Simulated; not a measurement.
Runs of the program on PbO (Litharge). The structure is tetragonal, space group P4/nmm (No. 129). The conventional cell has a = 3.990 Å, b = 3.990 Å, c = 5.010 Å, α = 90.00°, β = 90.00°, γ = 90.00°. Pb (site symmetry 4mm) has 4 O at 2.33 Å as nearest neighbours. O (site symmetry -4m2) is surrounded by 4 Pb at 2.33 Å.

| share of exact exchange | gap on the mesh (eV) | pressure (GPa) | largest force (eV/Å) |
| --- | --- | --- | --- |
| 0.2 | 1.68 | -0.1 | (b) |
| 0.25 | 1.82 | -0.9 | 0.65 |
| 0.15 | 1.54 | 0.6 | 0.40 |
| 0.1 | 1.41 | (c) | 0.27 |
| 0.4 | (a) | -3.1 | 1.00 |

Alike in all rows: task single point; level HSE06 form with a typed share of exact exchange; potentials or basis built-in PAW; no spin polarisation; cell as given; k mesh 4 × 4 × 3; cutoff (eV) 420; smearing fermi-dirac 0.05 eV.

Q: Fill in the values left out.

A: (a) 2.26; (b) 0.53; (c) 1.4.

Caveats: odd divisions of the mesh miss points on the zone boundary, where band edges often lie, so the gap on the mesh can be too wide; spin-orbit coupling is left out, which as a rule narrows the gap of such compounds by several tenths of an eV; the PAW data sets come from PBE, with cores solved anew for the run's functional, which leaves a small shift of forces and pressure; the thresholds are loose for stress; forces of over 1 eV/Å show positions far from the minimum, so gaps and moduli don't describe the material at rest (some runs).

A k mesh can miss the band edges, and the runs leave out spin-orbit coupling on Pb.

Cost: 5 timed runs behind this (inputs of 4 atoms) took 9 to 18 s of wall time each (median 10 s), on 2 threads of AMD EPYC 9R45 (Zen 5) or Intel Xeon 6975P-C (Granite Rapids). Launch command: `dft run input.yaml --threads 2 --pin off --max-ram 5632MiB --backend cpu --events-out ev --progress --plain --runs-dir out`. The hosts were shared, and the program was a development build.
